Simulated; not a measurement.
# In2CoS4 (Fd-3m): which magnetic order lies lowest

Aim: compare the state of In2CoS4 (Fd-3m) with parallel moments with one other state at the same geometry.

Method: DFT PBE+U (U_eff = 3.3 eV on Co 3d), scalar-relativistic, plane waves, PAW.

## (1) The starting structure

Symmetry: Fd-3m, No. 227, cubic system. The conventional cell has a = 10.713 Å, b = 10.713 Å, c = 10.713 Å, α = 90.00°, β = 90.00°, γ = 90.00°. Around In (site symmetry -3m) lie 6 S at 2.64 Å. Around Co (site symmetry -43m) lie 4 S at 2.39 Å. S (site symmetry 3m) is surrounded by 1 Co at 2.39 Å and 3 In at 2.64 Å.

Structure file:

```
CELL_PARAMETERS angstrom
0.00000 5.35645 5.35645
5.35645 0.00000 5.35645
5.35645 5.35645 0.00000
ATOMIC_POSITIONS crystal
In 0.12500 0.62500 0.62500
In 0.62500 0.62500 0.62500
In 0.62500 0.12500 0.62500
In 0.62500 0.62500 0.12500
Co 0.00000 0.00000 0.00000
Co 0.25000 0.25000 0.25000
S 0.87140 0.87140 0.87140
S 0.86419 0.37860 0.37860
S 0.37860 0.37860 0.86419
S 0.37860 0.86419 0.37860
S 0.87140 0.87140 0.38581
S 0.87140 0.38581 0.87140
S 0.37860 0.37860 0.37860
S 0.38581 0.87140 0.87140
```

An earlier run at PBE+U (U_eff = 3.3 eV on Co 3d) left this cell at 21.955 Å³/atom and 0.01 GPa (4×4×4 mesh).

## (2) Coarse mesh, to find the state of the open shells

input.yaml

```yaml
crystal:
  lattice:
    - [0.0, 5.3564511605, 5.3564511605]
    - [5.3564511605, 0.0, 5.3564511605]
    - [5.3564511605, 5.3564511605, 0.0]
  atoms:
    - { symbol: In, position: [0.125, 0.625, 0.625] }
    - { symbol: In, position: [0.625, 0.625, 0.625] }
    - { symbol: In, position: [0.625, 0.125, 0.625] }
    - { symbol: In, position: [0.625, 0.625, 0.125] }
    - { symbol: Co, position: [0.0, 0.0, 0.0], spin: 3.0 }
    - { symbol: Co, position: [0.25, 0.25, 0.25], spin: -3.0 }
    - { symbol: S, position: [0.87139801, 0.87139801, 0.87139801] }
    - { symbol: S, position: [0.86419403, 0.37860199, 0.37860199] }
    - { symbol: S, position: [0.37860199, 0.37860199, 0.86419403] }
    - { symbol: S, position: [0.37860199, 0.86419403, 0.37860199] }
    - { symbol: S, position: [0.87139801, 0.87139801, 0.38580597] }
    - { symbol: S, position: [0.87139801, 0.38580597, 0.87139801] }
    - { symbol: S, position: [0.37860199, 0.37860199, 0.37860199] }
    - { symbol: S, position: [0.38580597, 0.87139801, 0.87139801] }
basis:
  ecutwfc: 420
  ecutrho_ratio: 4
kpoints:
  mp_grid: { grid: [3, 3, 3] }
hamiltonian:
  xc: pbe
  hubbard: { sites: [{ species: Co, l: d, u_eff: 3.3 }] }
scf:
  occupations: { method: gaussian, width: 0.05 }
output:
  forces: true
  stress: true
  eigenvalues: true
  populations: true
  hubbard: { sites: [{ species: Co, l: d }] }
magnetization:
  spin_polarized: true
```

Run with:

```console
$ dft run input.yaml --threads 8 --pin off --max-ram 22528MiB --backend cpu --events-out ev --progress --plain --runs-dir out
```

What it wrote:

```text
Warning: RAYON_NUM_THREADS=8 ignored (pool sized by the plan → 8); use --threads N
In: projections on atomic orbitals take those of the free atom [Kr] 4d10 5s2 5p1, of charge +0.00 (hamiltonian.pseudopotentials.projection_atoms); the dataset's partial waves leave at most 3.8e-6 of an orbital's norm unspanned inside its sphere
Co: projections on atomic orbitals take those of the free atom [Ne] 3s2 3p6 3d7 4s2, of charge +0.00 (hamiltonian.pseudopotentials.projection_atoms); the dataset's partial waves leave at most 1.4e-6 of an orbital's norm unspanned inside its sphere
S: projections on atomic orbitals take those of the free atom [Ne] 3s2 3p4, of charge +0.00 (hamiltonian.pseudopotentials.projection_atoms); the dataset's partial waves leave at most 1.6e-7 of an orbital's norm unspanned inside its sphere
Engine: dft, aarch64-unknown-linux-gnu
Pseudopotentials: kind: paw
Pseudopotential: In, paw, valence charge 13, recommended cutoff 420 eV (normal), In.paw
Pseudopotential: Co, paw, valence charge 17, recommended cutoff 420 eV (normal), Co.paw
Pseudopotential: S, paw, valence charge 6, recommended cutoff 420 eV (normal), S.paw
Functional definition: PBE
  parameter kappa = 0.804
  parameter beta = 0.06672455060314922
  exchange = pbe_x(kappa = kappa, mu = beta*pi^2/3)
  correlation = pbe_c(beta = beta)
Crystal: 14 atoms, lattice volume = 307.370 Å³
Basis set: ecut = 420 eV, 5985 PW (Γ), exchange–correlation on 108×108×108 points (8 copies of the dense FFT grid, shifted against one another)
Bands: 84, of which v1, the nominal top of the filled ones, is band 67 counted from 1 (66 counted from 0)
Symmetry: 24 space group operations
Space group: F-43m (ITA 216), of the structure as read, at distance tolerance 6.7e-5 Å
Magnetic group: BNS 227.130 (UNI 1632), of the structure as read, at distance tolerance 6.7e-5 Å
k-points: 4 of 27 (time reversal used)
Non-local potential: In, projectors of the file, l = 0: 2, l = 1: 2, l = 2: 2, l = 3: 2
Non-local potential: Co, projectors of the file, l = 0: 3, l = 1: 2, l = 2: 3, l = 3: 1
Non-local potential: S, projectors of the file, l = 0: 2, l = 1: 2, l = 2: 2
PAW form: soft (Blöchl's): semilocal exchange-correlation on the pseudo side does not see the compensation charge
PAW one-centre angular grid: In, 590 points (default); XC on 64 Gauss nodes
PAW one-centre angular grid: Co, 590 points (default); XC on 64 Gauss nodes
PAW one-centre angular grid: S, 110 points (default); XC on 64 Gauss nodes
Initial density: superposition of atomic densities (chi_scale 0.1, normalization cell, long waves kept (reshape's long-wave potential 0.13 eV rms))
Starting moments: Σ|m| = 6 μB on 2 of 14 sites
Starting magnetic order: antiferromagnet; an inversion exchanges its spin sublattices: spin-degenerate at every k-point
Initial wavefunctions: pseudopotential atomic-orbital guess
Functional: x = pbe(κ = 0.804, μ = 0.2195149727645171), c = pbe(β = 0.06672455060314922)
SCF iter   1: F=—  HF=-39866.378513 eV  |F-HF|=—  |Δ(HF+E_count)|=         —  Δρ=8.95e-2 (↑8.95e-2 ↓8.95e-2)  dr2=8.59e1  dr2_m=6.04e0  M=0.000 μB ∫|m|=8.604 μB  β_m=1.00  ethr=3.10e-3  ⟨swp⟩=6.8  Hψ=2638  notcnv=0  defer=4
preconditioner: auto → Resta (q_TF=auto, 2.376 Å⁻¹)  ε∞=4.6  [insulator: Δε(μ)=0.071 eV  Ē_g=12.143 eV  σ=0.050 eV  W_gap=0.56  n_scr=64 (ndim 8)  ℏωp=23.0 eV  f_vac=0.000  D(μ)=13.63/eV (n_scr^D=112)  ε∞_Penn≈4.6]
spin=Collinear: Resta preconditioning applied to the charge; magnetization (m = ρ↑ − ρ↓) channel mixes plain (no charge-response kernel on spin).
SCF iter   2: F=—  HF=-39865.983778 eV  |F-HF|=—  |Δ(HF+E_count)|=   3.95e-1  Δρ=1.67e-1 (↑1.67e-1 ↓1.67e-1)  dr2=1.30e2  dr2_m=4.28e1  M=-0.001 μB ∫|m|=2.365 μB  β_m=0.30  ethr=3.10e-3  ⟨swp⟩=4.0  Hψ=1716  notcnv=0  defer=84
SCF iter   3: F=—  HF=-39860.825961 eV  |F-HF|=—  |Δ(HF+E_count)|=    5.16e0  Δρ=2.03e-2 (↑2.03e-2 ↓2.02e-2)  dr2=2.14e0  dr2_m=5.71e-1  M=0.002 μB ∫|m|=5.948 μB  β_m=0.30  ethr=3.10e-3  ⟨swp⟩=3.0  Hψ=1444  notcnv=0  defer=80
SCF iter   4: F=—  HF=-39861.853789 eV  |F-HF|=—  |Δ(HF+E_count)|=    1.03e0  Δρ=1.56e-2 (↑1.56e-2 ↓1.56e-2)  dr2=6.80e-1  dr2_m=4.35e-1  M=-0.000 μB ∫|m|=5.918 μB  β_m=0.30  ethr=1.60e-3  ⟨swp⟩=2.2  Hψ=1024  notcnv=0  defer=78
SCF iter   5: F=—  HF=-39862.853325 eV  |F-HF|=—  |Δ(HF+E_count)|=    1.00e0  Δρ=1.03e-2 (↑1.03e-2 ↓1.02e-2)  dr2=6.23e-2  dr2_m=2.77e-1  M=0.000 μB ∫|m|=5.894 μB  β_m=0.30  ethr=5.07e-4  ⟨swp⟩=2.2  Hψ=1008  notcnv=0  defer=78
SCF iter   6: F=—  HF=-39863.395901 eV  |F-HF|=—  |Δ(HF+E_count)|=   5.43e-1  Δρ=7.01e-3 (↑6.74e-3 ↓7.01e-3)  dr2=2.03e-2  dr2_m=1.27e-1  M=0.000 μB ∫|m|=5.910 μB  β_m=1.00  ethr=4.65e-5  ⟨swp⟩=2.0  Hψ=1224  notcnv=0  defer=78
SCF iter   7: F=—  HF=-39863.736892 eV  |F-HF|=—  |Δ(HF+E_count)|=   3.41e-1  Δρ=1.92e-3 (↑1.68e-3 ↓1.92e-3)  dr2=1.75e-2  dr2_m=5.68e-3  M=0.000 μB ∫|m|=5.950 μB  β_m=1.00  ethr=1.51e-5  ⟨swp⟩=2.0  Hψ=1278  notcnv=0  defer=78
SCF iter   8: F=—  HF=-39863.881863 eV  |F-HF|=—  |Δ(HF+E_count)|=   1.45e-1  Δρ=2.12e-3 (↑2.12e-3 ↓1.93e-3)  dr2=4.47e-2  dr2_m=2.03e-3  M=0.000 μB ∫|m|=5.960 μB  β_m=1.00  ethr=1.30e-5  ⟨swp⟩=2.0  Hψ=1064  notcnv=0  defer=78
SCF iter   9: F=—  HF=-39863.961580 eV  |F-HF|=—  |Δ(HF+E_count)|=   7.97e-2  Δρ=1.65e-3 (↑1.61e-3 ↓1.65e-3)  dr2=3.39e-2  dr2_m=3.84e-4  M=0.000 μB ∫|m|=5.959 μB  β_m=1.00  ethr=1.30e-5  ⟨swp⟩=2.0  Hψ=837  notcnv=0  defer=78
SCF iter  10: F=—  HF=-39864.003087 eV  |F-HF|=—  |Δ(HF+E_count)|=   4.15e-2  Δρ=7.55e-4 (↑7.45e-4 ↓7.55e-4)  dr2=8.41e-3  dr2_m=1.05e-5  M=0.000 μB ∫|m|=5.956 μB  β_m=0.30  ethr=1.30e-5  ⟨swp⟩=2.0  Hψ=889  notcnv=0  defer=78
[... 1 line left out ...]
spin-set hold released at iteration 10 (site moments contracting): the magnetisation degrees of freedom join the quasi-Newton model from the next iteration; the mixer history was flushed
[... 3 lines left out ...]
SCF iter  14: F=—  HF=-39864.052688 eV  |F-HF|=—  |Δ(HF+E_count)|=   4.61e-5  Δρ=9.07e-5 (↑9.00e-5 ↓9.07e-5)  dr2=6.29e-5  dr2_m=1.55e-6  M=0.000 μB ∫|m|=5.958 μB  β_m=0.87  ethr=1.81e-7  ⟨swp⟩=2.0  Hψ=1198  notcnv=0  defer=78
SCF iter  15: F=—  HF=-39864.052686 eV  |F-HF|=—  |Δ(HF+E_count)|=   1.89e-6  Δρ=4.26e-5 (↑4.21e-5 ↓4.26e-5)  dr2=1.39e-5  dr2_m=2.58e-7  M=0.000 μB ∫|m|=5.958 μB  β_m=0.94  ethr=4.69e-8  ⟨swp⟩=1.0  Hψ=594  notcnv=0  defer=78
SCF iter  16: F=—  HF=-39864.052685 eV  |F-HF|=—  |Δ(HF+E_count)|=   1.55e-6  Δρ=6.79e-6 (↑6.23e-6 ↓6.79e-6)  dr2=4.37e-7  dr2_m=5.00e-9  M=0.000 μB ∫|m|=5.958 μB  β_m=0.97  ethr=1.04e-8  ⟨swp⟩=2.1  Hψ=1112  notcnv=0  defer=78
SCF iter  17: F=—  HF=-39864.052685 eV  |F-HF|=—  |Δ(HF+E_count)|=   8.56e-8  Δρ=4.10e-6 (↑2.94e-6 ↓4.10e-6)  dr2=1.01e-7  dr2_m=2.89e-9  M=0.000 μB ∫|m|=5.958 μB  β_m=0.79  ethr=3.26e-10  ⟨swp⟩=2.0  Hψ=1116  notcnv=0  defer=78
SCF iter  18: F=-39864.052685 eV  HF=-39864.052685 eV  |F-HF|=4.35e-8  |Δ(HF+E_count)|=  2.33e-10  Δρ=3.23e-6 (↑3.23e-6 ↓1.85e-6)  dr2=5.16e-8  dr2_m=1.83e-9  M=0.000 μB ∫|m|=5.958 μB  ethr=7.46e-11  ⟨swp⟩=12.2  Hψ=3251  notcnv=0
SCF 1 converged in 18 iterations: F = -39864.052685 eV  dr2 = 5.16e-8
Symmetry: 4 space group operations
k-points: 6 of 27 (time reversal used)
Initial density: read from a saved state, or passed on in memory by an earlier SCF of this step, an earlier step, the calling program or the single point that the run made first
Starting moments: Σ|m| = 6 μB on 2 of 14 sites; this step starts from the density that it was given
Initial wavefunctions: those read from a saved state, or passed on in memory by an earlier step or the calling program
iter 1 solved again at ethr=3.86e-11 eV; its pass at ethr=7.46e-7 eV (dr2=5.17e-8 eV) is discarded
SCF iter   1: F=—  HF=-39864.052685 eV  |F-HF|=—  |Δ(HF+E_count)|=         —  Δρ=3.23e-6 (↑3.23e-6 ↓1.85e-6)  dr2=5.17e-8  dr2_m=1.83e-9  M=0.000 μB ∫|m|=5.958 μB  ethr=3.86e-11  ⟨swp⟩=1.0  Hψ=3877  notcnv=0
preconditioner: auto → Resta (q_TF=auto, 2.376 Å⁻¹)  ε∞=4.6  [insulator: Δε(μ)=1.372 eV  Ē_g=12.071 eV  σ=0.050 eV  W_gap=1.00  n_scr=64 (ndim 8)  ℏωp=23.0 eV  f_vac=0.029  D(μ)=0.00/eV (n_scr^D=0)  ε∞_Penn≈4.6]
spin=Collinear: Resta preconditioning applied to the charge; magnetization (m = ρ↑ − ρ↓) channel mixes plain (no charge-response kernel on spin).
SCF iter   2: F=—  HF=-39864.048559 eV  |F-HF|=—  |Δ(HF+E_count)|=   4.13e-3  Δρ=6.95e-4 (↑6.19e-4 ↓6.95e-4)  dr2=4.40e-3  dr2_m=2.04e-4  M=0.000 μB ∫|m|=5.955 μB  ethr=7.46e-7  ⟨swp⟩=1.0  Hψ=3636  notcnv=0
SCF iter   3: F=—  HF=-39864.052677 eV  |F-HF|=—  |Δ(HF+E_count)|=   4.12e-3  Δρ=2.95e-5 (↑2.79e-5 ↓2.95e-5)  dr2=5.16e-6  dr2_m=1.31e-7  M=0.000 μB ∫|m|=5.958 μB  ethr=7.46e-7  ⟨swp⟩=1.0  Hψ=2108  notcnv=0
SCF iter   4: F=-39864.052685 eV  HF=-39864.052685 eV  |F-HF|=4.15e-10  |Δ(HF+E_count)|=   8.29e-6  Δρ=5.82e-7 (↑4.89e-7 ↓5.82e-7)  dr2=1.29e-9  dr2_m=2.02e-10  M=0.000 μB ∫|m|=5.958 μB  ethr=7.46e-11  ⟨swp⟩=2.2  Hψ=2225  notcnv=0
SCF 2 converged in 4 iterations: F = -39864.052685 eV  dr2 = 1.29e-9
an SCF along what the orbitals of the run's state read of its open shells (or to have them read: on a GPU, or by another smearing), with 20 of the crystal's symmetry operations given up (6 k-points in place of 4), reached no lower state that the run goes on to. This is no proof of a minimum
SCF converged after 18 iterations
Magnetization: 0.0000 μB (67.0000 up, 67.0000 down)
Absolute magnetization: 5.9589 μB (∫|ρ↑−ρ↓|, with the PAW one-centre terms)
Spin contamination: 3.0180 ħ² per cell (⟨S²⟩ above its minimum at these occupations)
Per-site moments (μB) at R_I (Å): [(-3.5281819142207795e-7, 1.0890832637311971), (-3.528181913782306e-7, 1.0890832637311971), (-3.5281819184164074e-7, 1.0890832637311971), (-3.5281819155212006e-7, 1.0890832637311971), (2.490133277022659, 0.98432703707684), (-2.49010599245979, 0.9843270370768397), (0.043705679448959985, 0.98432703707684), (-0.043710738479653635, 0.9843270370768402), (-0.043710738479653795, 0.9843270370768402), (-0.04371073847965391, 0.9843270370768402), (0.04370567944895993, 0.98432703707684), (0.043705679448959506, 0.98432703707684), (-0.04371073847965359, 0.9843270370768397), (0.04370567944896011, 0.98432703707684)]
Free energy (F): -39864.052685 eV
Harris-Foulkes:  -39864.052685 eV  (|F-HF|=4.35e-8)
Internal energy: -39864.052685 eV  (E = F + TS)
E sigma→0 (E₀):  -39864.052685 eV
Fermi energy:    7.309352 eV
--- Per-component energies (eV) ---
  E_band       = -1097.358066
  E_kinetic    = 2714.066634
  E_local      = -14737.933112  (includes V_loc(G=0)·N_el)
  E_nonlocal   = 2628.795040
  E_hartree    = 6033.020581
  E_xc         = -1943.185139
  E_vxc        = -1490.628381  (∫ρ·V_xc dr)
  E_hubbard    = 1.425050  (on-site DFT+U / exact-exchange correction)
  E_vhub       = -21.473437  (the Hubbard potential's part of the band-sum identity)
  E_paw        = -24471.357855  (= ΣΔE_a)
  E_vpaw       = -2256.214814  (= ΣTr[D̂ρ^β])
  E_aug_tail   = 0.000282  (compensation charges beyond the density's cutoff)
  E_ewald      = -10088.884165
  E_smearing   = -0.000000  (= −TS)
  E_closure    = 0.000000  (closes the sum)
  Σ components = -39864.052685   (vs F -39864.052685, Δ=0.00e0)
--- Forces (eV/Å), atoms counted from 1 ---
  atom   1  In     0.00002297    -0.00002297    -0.00002297
  atom   2  In     0.00002297     0.00002297     0.00002297
  atom   3  In    -0.00002297     0.00002297    -0.00002297
  atom   4  In    -0.00002297    -0.00002297     0.00002297
  atom   5  Co    -0.00000000     0.00000000     0.00000000
  atom   6  Co     0.00000000    -0.00000000    -0.00000000
  atom   7  S      0.00062613     0.00062613     0.00062613
  atom   8  S     -0.00064862     0.00064862     0.00064862
  atom   9  S      0.00064862     0.00064862    -0.00064862
  atom  10  S      0.00064862    -0.00064862     0.00064862
  atom  11  S     -0.00062613    -0.00062613     0.00062613
  atom  12  S     -0.00062613     0.00062613    -0.00062613
  atom  13  S     -0.00064862    -0.00064862    -0.00064862
  atom  14  S      0.00062613    -0.00062613    -0.00062613
  max |Σ_I F_I| component: 1.98e-17 eV/Å
--- Stress (GPa, compression-positive) ---
        0.003608       0.000000      -0.000000
       -0.000000       0.003608       0.000000
       -0.000000       0.000000       0.003608
  P = ⅓ Tr σ = 0.0036 GPa (0.036 kbar)
--- Band table (eV; the first three rows and the last of 8) ---
  k-point 0 ↑: bands = ["-90.1363", "-87.1289", "-53.3990", "-53.3990", "-53.3990", "-50.4525", "-50.4525", "-50.4525", "-7.5128", "-7.5128", "-7.5128", "-7.1195", "-7.0982", "-7.0982", "-7.0260", "-7.0260", "-7.0260", "-6.9754", "-6.9754", "-6.9754", "-6.9465", "-6.9465", "-6.9305", "-6.9305", "-6.9305", "-6.8733", "-6.8733", "-6.8733", "-6.3146", "-5.1797", "-5.0335", "-5.0335", "-5.0335", "-4.1132", "-4.1132", "-4.1132", "0.9370", "1.1513", "1.1513", "1.1513", "1.5851", "1.5851", "1.5851", "1.7029", "2.1744", "2.1744", "3.0543", "3.0543", "4.2405", "4.2405", "4.2405", "4.2792", "4.2792", "4.8311", "4.8311", "4.8311", "5.4920", "5.4920", "5.4920", "6.2627", "6.2627", "6.2627", "6.4378", "6.4378", "6.4378", "6.6123", "6.6123", "7.9994", "7.9994", "7.9994", "8.2648", "9.1487", "9.1487", "9.1487", "9.8179", "11.0116", "11.0116", "11.0116", "11.3307", "12.5557", "12.5557", "12.5557", "12.8132", "12.8132"]
[... 3 lines left out ...]
Occupation matrices written to <dir>
--- Löwdin populations: 14 sites ---
  site symbol       q [e]    m [muB]
     0     In     12.5237    -0.0000
     1     In     12.5237    -0.0000
     2     In     12.5237    -0.0000
     3     In     12.5237    -0.0000
     4     Co     15.9827     2.5705
     5     Co     15.9827    -2.5704
     6      S      6.4244     0.0843
     7      S      6.4244    -0.0843
     8      S      6.4244    -0.0843
     9      S      6.4244    -0.0843
    10      S      6.4244     0.0843
    11      S      6.4244     0.0843
    12      S      6.4244    -0.0843
    13      S      6.4244     0.0843
  spilling = 0.004062 (of n_electrons = 134.000000)
--- Occupation matrices: 2 shells (run DFT+U table (all-electron-ortho-atomic); ε = 3.94e-3) ---
  Co4 d_3D: site group Td (-43m)
  Co4 d_3D up     Tr n = 4.9651  λ = 0.993 0.993 0.993 0.994 0.994  [5× z2 0.20 (T2 0.60) T2(0.60)]
  Co4 d_3D dn     Tr n = 2.4056  λ = 0.144 0.144 0.144 0.986 0.986  [3× xz 0.33 (T2 1.00) T2(1.00) | 2× z2 0.50 (E 1.00) E(1.00)]
  Co5 d_3D: site group Td (-43m)
  Co5 d_3D up     Tr n = 2.4057  λ = 0.144 0.144 0.144 0.986 0.986  [3× xz 0.33 (T2 1.00) T2(1.00) | 2× z2 0.50 (E 1.00) E(1.00)]
  Co5 d_3D dn     Tr n = 4.9651  λ = 0.993 0.993 0.993 0.994 0.994  [5× z2 0.20 (T2 0.60) T2(0.60)]
  Tr n, λ and their labels are of the run-group-symmetrised matrices; stabiliser: 48 of 96 elements of G0×{1,Θ} (closed), max defect 2.4e-5 at τ = 8.4e-4
```

It took 17 s on 8 threads of Arm Neoverse V2, shared host; peak memory 1.6 GiB.

This gives: volume 21.955 Å³/atom, pressure 0.00 GPa, mesh gap 1.37 eV, moments in the atoms' spheres Co 2.49, -2.49 μB.

[end of part 1 of 3]
